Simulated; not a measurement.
## TiRh: enthalpy against pressure

TiRh, P4/mmm, a = 2.926 Å, c = 3.370 Å. The structure is a COD entry; whether it is the stable form wasn't checked. The program: PBEsol, PAW, 420 eV, Γ-centred 14×14×12 mesh on 2 atoms, Gaussian smearing 0.10 eV; no spin polarisation. Cell and atoms are relaxed at each pressure, and no other structure is tried, so the rows at high pressure may lie past a change of phase. y is the enthalpy over the state at zero pressure; there V0 = 14.430 Å³/atom. The pressures are the targets, met within 0.05 GPa.

| P (GPa) | y (eV/atom) |
| --- | --- |
| -3.0 | -0.2721 |
| 0.0 | 0.0000 |
| 3.0 | 0.2683 |
| 8.0 | 0.7075 |
| 15.0 | 1.3077 |
| 30.0 | ? |
| 60.0 | 4.8641 |

Q: Fit y = c1 P + c2 P² + c3 P³ to the other rows, say what c1 and c2 mean, and predict the missing value.

A: Least squares on the rows shown. y = 0.090034 P − 0.00020423 P² + 9.1342×10⁻⁷ P³. Since dH/dP = V, c1 is V0: 0.090034 eV/GPa × 160.2 = 14.423 Å³ against 14.430; c2 = −V0/(2B0) gives B0 = 220 GPa, where a Birch–Murnaghan fit to the volumes of the same runs (not shown) gives 210 GPa: a cubic over this range folds the higher terms into c2. At P = 30.0 the fit asked for gives 2.5419 eV/atom. The run gave 2.5448 eV/atom, so the fit is 0.0029 eV/atom too low, 0.056 % of the span of the series, against an rms of 0.0001 eV/atom on the fitted rows. With a term in P⁴ added, a fit to the same known rows predicts 2.5456 eV/atom, so most of the miss is curvature that the known rows already hold.

The mesh isn't the same in all rows (14×14×12, 16×16×14).

Timing: 7 of the runs behind this (inputs of 2 atoms) needed 24 to 41 s of wall time each (median 25 s), on one thread of Arm Neoverse V2. For example: PBEsol cell relaxation, 34 s. Launch command: `dft run input.yaml --threads 1 --pin off --max-ram 2560MiB --backend cpu --events-out ev --progress --plain --runs-dir out`. The hosts were shared, so the times are rough. The program was a development build.
